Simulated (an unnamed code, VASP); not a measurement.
## Two plane-wave programs on H

POSCAR

```
H
1.0
    2.6234813799     -2.5669048168      0.0000000000
    2.6234813799      2.5669048168      0.0000000000
    0.0000000000      0.0000000000      4.1418180000
H
4
Direct
    0.9532956300      0.0467043700      0.0685088900
    0.4532956300      0.5467043700      0.4314911100
    0.5467043700      0.4532956300      0.5685088900
    0.0467043700      0.9532956300      0.9314911100
```

Contents of INCAR.step1:

```
SYSTEM = H
ALGO = Normal
EDIFF = 1E-4
ENCUT = 520
GGA = PE
ISMEAR = 0
LASPH = .True.
LCHARG = .False.
LREAL = .False.
LWAVE = .True.
NBANDS = 10
NELM = 60
PREC = Accurate
SIGMA = 0.02
```

INCAR.step2

```
SYSTEM = H
ALGO = Normal
EDIFF = 1E-6
ENCUT = 520
ISIF = 2
ISMEAR = 0
ISTART = 1
LASPH = .True.
LCHARG = .False.
LMIXTAU = .True.
LREAL = .False.
LWAVE = .False.
METAGGA = R2SCAN
NBANDS = 10
NELM = 60
PREC = Accurate
SIGMA = 0.02
```

File KPOINTS:

```
k-points
0
Gamma
  4 4 4
  0 0 0
```

Input for the unnamed code:

```yaml
crystal:
  lattice:
    - [2.6234813799, -2.5669048168, 0.0]
    - [2.6234813799, 2.5669048168, 0.0]
    - [0.0, 0.0, 4.141818]
  atoms:
    - { symbol: H, position: [0.95329563, 0.04670437, 0.06850889] }
    - { symbol: H, position: [0.45329563, 0.54670437, 0.43149111] }
    - { symbol: H, position: [0.54670437, 0.45329563, 0.56850889] }
    - { symbol: H, position: [0.04670437, 0.95329563, 0.93149111] }
basis:
  ecutwfc: 500
kpoints:
  mp_grid: { grid: [4, 4, 4] }
hamiltonian:
  xc: r2scan
scf:
  occupations: { method: gaussian, width: 0.02 }
output:
  forces: true
  stress: true
  eigenvalues: true
```

Alike in both runs: task single point; functional r2SCAN; k mesh 4 × 4 × 4; occupations gaussian, width 0.02 eV; no spin polarisation.

```csv
,VASP,unnamed code
version,VASP 6.6.1,unnamed code
potentials or method,"VASP PAW PBE potentials, release 64 (H)","scalar-relativistic, plane waves, PAW"
plane-wave cutoff (eV),520,500
valence electrons in the cell,4,4
```

|  | VASP | unnamed code | unnamed code less VASP |
| --- | --- | --- | --- |
| gap on the k mesh at the Fermi level (eV) | 10.10 | 10.09 | -0.009 |
| least direct gap on the mesh (eV) | 10.71 | 10.70 | -0.009 |
| pressure (GPa) | -0.2 | 0.0 | +0.17 |
| rms of the force components (eV/Å) | 0.015 | 0.018 | +0.0029 |

Atom by atom the forces differ by 0.003 eV/Å (rms over components).

Caveats: the k mesh is coarse (spacing up to 0.43 Å⁻¹), so the values aren't converged; the PAW data sets were made with another functional, which shifts forces and pressure a little (VASP). r2SCAN opens gaps a little over a GGA but as a rule still falls short of measured ones. A k mesh can miss the band edges.
